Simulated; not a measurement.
Crystal: GaNi.

```xyz
2
Lattice="2.8860 0.0000 0.0000 0.0000 2.8860 0.0000 0.0000 0.0000 2.8860" Properties=species:S:1:pos:R:3 pbc="T T T"
Ga    0.0000    0.0000    0.0000
Ni    1.4430    1.4430    1.4430
```

Alike in all runs: program unnamed; functional PBE; potentials or basis built-in PAW; cutoff 420 eV (not typed: the program's choice for these potentials); k mesh 8 × 8 × 8; occupations fermi-dirac, width 0.05 eV.

Question: Only the start or the spin constraint differs. Which run ends lowest in energy?
A. collinear spin, ferromagnetic start of up to 1.2 μB; fixed moment 1.2
B. collinear spin, ferromagnetic start of up to 0.5 μB; fixed moment 0.5
C. collinear spin, ferromagnetic start of up to 1 μB; fixed moment 1
D. collinear spin, program default start; fixed moment 0
E. collinear spin, ferromagnetic start of up to 0.2 μB; fixed moment 0.2
F. collinear spin, ferromagnetic start of up to 0.8 μB; fixed moment 0.8

Answer: D.

```csv
start,free energy over the lowest (meV/atom),net moment (μB),site or absolute moments (μB),gap
"collinear spin, ferromagnetic start of up to 1.5 μB; fixed moment 1.5",574.5,1.50,Ga +0.20; Ni +1.06,-
"collinear spin, ferromagnetic start of up to 0.5 μB; fixed moment 0.5",62.1,0.50,Ga +0.05; Ni +0.39,-
"collinear spin, program default start; fixed moment 0",0.0,0.00,-,-
"collinear spin, ferromagnetic start of up to 1 μB; fixed moment 1",242.8,1.00,Ga +0.12; Ni +0.74,-
"collinear spin, ferromagnetic start of up to 0.2 μB; fixed moment 0.2",8.5,0.20,Ga +0.02; Ni +0.16,-
"collinear spin, ferromagnetic start of up to 0.8 μB; fixed moment 0.8",151.7,0.80,Ga +0.09; Ni +0.59,-
"collinear spin, ferromagnetic start of up to 1.2 μB; fixed moment 1.2",355.0,1.20,Ga +0.15; Ni +0.87,-
"collinear spin, ferromagnetic start of up to 2 μB; fixed moment 2",1042.6,2.00,Ga +0.29; Ni +1.33,-
```

All polarised runs hold their moment fixed, so the table maps the energy against it. A still lower state may exist.

Caveats: the total moment is fixed, so each spin has its own Fermi level.

Time and hardware: 8 timed runs behind this (PBE single point; inputs of 2 atoms) took 0.65 to 1.4 s of wall time each (median 1.2 s), on 2 threads of Arm Neoverse V2. Launch command: `dft run input.yaml --threads 2 --pin off --max-ram 5632MiB --backend cpu --events-out ev --progress --plain --runs-dir out`. The hosts were shared, so the times are rough. The program was a development build.
